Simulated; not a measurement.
# YS across functionals

```
Y S
1.0
     0.00000    2.76250    2.76250
     2.76250    0.00000    2.76250
     2.76250    2.76250    0.00000
Y S
1 1
Direct
  0.50000 0.50000 0.50000
  0.00000 0.00000 0.00000
```

Atoms are numbered in the order listed.

The cell is the one relaxed in the Materials Project (mp-1534), not relaxed further here; entries there can be hypothetical.

Spin polarisation is left out, and whether a magnetic state lies lower isn't shown here.

One fixed cell is solved with several functionals by LAPW (all electrons), scalar-relativistically. A positive pressure means that the functional wants a larger cell.

The runs use a Γ-centred 10×10×10 k mesh, Fermi–Dirac smearing of 0.03 eV, basis error target 0.25 meV/atom, no spin polarisation.

```tsv
setting	P (GPa)	lowest level at Γ above −25 eV, from the valence-band top or, without a gap, the Fermi level (eV)
LDA	-5.71	-23.28
PBEsol	-3.41	-23.30
r²SCAN	?	-24.50
PBE	?	-23.42
```

Question: Give the missing entry: row "r²SCAN", column "P (GPa)".

Answer: 0.06.

Question: Fill in "P (GPa)" for the row "PBE".

Answer: 0.24.

Cost: 4 timed runs behind this (inputs of 2 atoms) took 10 to 21 s of wall time each, on one thread (processor not recorded). The program was a development build.
